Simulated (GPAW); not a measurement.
Write an ASE script for GPAW 26.7.0 that does the following.

| Property | Result |
| --- | --- |
| Task | band structure |
| Functional | PBEsol |
| Potentials or basis | PAW data sets generated in the run's folder for this functional |
| Cutoff | 600 eV |
| Basis | pw |
| k mesh | 8 × 8 × 5 |
| Occupations | fermi-dirac, width 0.05 eV |
| Spin | no spin polarisation |
| Maxiter | 150 |
| Band path | GMKGALHA,LM,KH |
| Band points | 60 |

The system is SnS2 (Berndtite-2T).

```
CELL_PARAMETERS angstrom
3.63900 0.00000 0.00000
-1.81950 3.15147 0.00000
0.00000 0.00000 5.86800
ATOMIC_POSITIONS crystal
Sn 0.00000 0.00000 0.00000
S 0.66667 0.33333 0.75000
S 0.33333 0.66667 0.25000
```

The input as run:

run.py

```python
from ase import Atoms
from ase.dft.bandgap import bandgap
from ase.io import write
from ase.units import GPa
from gpaw import GPAW, PW, setup_paths

setup_paths.insert(0, '.')

atoms = Atoms(['Sn', 'S', 'S'],
              cell=[[3.639, 0.0, 0.0],
                    [-1.8195, 3.1514664444, 0.0],
                    [0.0, 0.0, 5.868]],
              scaled_positions=[[0.0, 0.0, 0.0],
                                [0.6666666667, 0.3333333333, 0.75],
                                [0.3333333333, 0.6666666667, 0.25]],
              pbc=True)

calc = GPAW(mode=PW(600),
            xc='PBEsol',
            kpts={'size': (8, 8, 5), 'gamma': True},
            occupations={'name': 'fermi-dirac', 'width': 0.05},
            nbands=24,
            convergence={'density': 1e-05, 'energy': 1e-05},
            maxiter=150,
            txt='gpaw.txt')
atoms.calc = calc
energy = atoms.get_potential_energy()
forces = atoms.get_forces()
stress = atoms.get_stress()
calc.write('gs.gpw')
write('result.traj', atoms)
print(f'Energy: {energy:.6f} eV')
print('Forces (eV/A):')
print(forces.round(4))
print('Stress (GPa):', (stress / GPa).round(3))
print('Fermi level:', round(calc.get_fermi_level(), 4), 'eV')
print(f'Gap: {bandgap(calc)[0]:.4f} eV, direct: {bandgap(calc, direct=True)[0]:.4f} eV')

path = atoms.cell.bandpath('GMKGALHA,LM,KH', npoints=60, eps=1e-4)
bs_calc = calc.fixed_density(kpts=path, symmetry='off', nbands=38,
                             convergence={'bands': 'CBM+6.0', 'eigenstates': 1e-6}, txt='bands.txt')
bs = bs_calc.band_structure()
bs.write('bs.json')
print(f'Gap on the path: {bandgap(bs_calc)[0]:.4f} eV')
```

Potentials or basis: PAW data sets generated in the run's folder for this functional, pw.

Run with:

```bash
$ gpaw-setup -f PBEsol S Sn
$ OMP_NUM_THREADS=1 python run.py
```

It gave:

```yaml
Pressure: 0.9 GPa
Largest_force: 0.070 eV/Å
Band_gap_on_the_k_mesh: 1.38 eV, indirect (least direct gap 1.87 eV)
Band_gap_along_the_path: 1.34 eV, indirect (least direct gap 1.87 eV)
```

Caveat: spin-orbit coupling is left out, which moves the levels of the heavy elements; this functional lacks dispersion, which binds the layers, so the pressure and a relaxed spacing across them are unreliable.

Run time: 59 s on 1 thread of Intel(R) Xeon(R) 6975P-C (Granite Rapids), on a shared host, peak memory 0.33 GiB.
